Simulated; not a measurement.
## ⁷⁵As NMR of the central transition in KAsH₂O₄

Cell: a computed structure from the Materials Project (it need not be an observed phase), atoms as given.

Space group I-42d (No. 122); a = 7.6821, c = 7.3422 Å.

```
site  Wyckoff  site symmetry       x       y       z
   K       4b           -4..  0.0000  0.0000  0.5000
   H       8d            .2.  0.2500  0.3439  0.3750
  As       4a           -4..  0.0000  0.0000  0.0000
   O      16e              1  0.4079  0.3409  0.3648
```

One atom of each set is listed; the run and its k-mesh use a cell of 16 atoms with edges of 6.56, 6.56, 6.56 Å.

Method: Kohn–Sham DFT, r2SCAN, plane waves and PAW, scalar-relativistic, 500 eV cutoff, Γ-centred 5×5×5 k-points, Fermi–Dirac smearing 0.02 eV.

⁷⁵As has I = 3/2 and Q = 311.0 mb (Pyykkö 2018); at 14.1 T its Larmor frequency is ν₀ = 103.1 MHz. Only the quadrupole interaction is simulated: positions count from each site's isotropic chemical shift, and J coupling is left out, as are shift anisotropy and dipolar coupling, which fast spinning averages.

Simulated pattern of one As site (fast magic-angle spinning, Gaussian broadening 0.7 kHz):

(offset (kHz), height): (-30.54, 0), (-29.33, 4), (-28.13, 6), (-26.92, 6), (-25.72, 7), (-24.51, 7), (-23.31, 7), (-22.10, 7), (-20.90, 8), (-19.69, 8), (-18.49, 82), (-17.28, 73), (-16.08, 53), (-14.87, 47), (-13.67, 44), (-12.46, 43), (-11.26, 43), (-10.05, 45), (-8.85, 48), (-7.64, 53), (-6.44, 65), (-5.23, 100), (-4.03, 88), (-2.82, 0)

Task: Which |C_Q| and η does the pattern imply?

Result: The pattern spans 25.3 kHz before broadening and its centre of gravity is at -11.8 kHz, which fixes P_Q; the places of the horns and steps fix η. That gives P_Q = 6.98 MHz, |C_Q| = 6.98 MHz and η = 0.00. The sign of C_Q can't be read from the pattern.

An axis of threefold or higher order runs through As, so V_zz lies along it and η is zero.

At this cell the principal stresses reach 5 GPa in size with r2SCAN, which can matter for small gradients. The largest force is 0.9 eV/Å, so the atoms aren't at the calculated equilibrium and relaxing them would move these values.

The run took 64 s of wall time (65 s of CPU time) and 0.92 GiB at its peak, on 1 thread of Arm Neoverse V1 (aarch64; 8 cores open to the job, memory cap 2.5 GiB, no GPU), a shared host with a load of 0.3 a core.
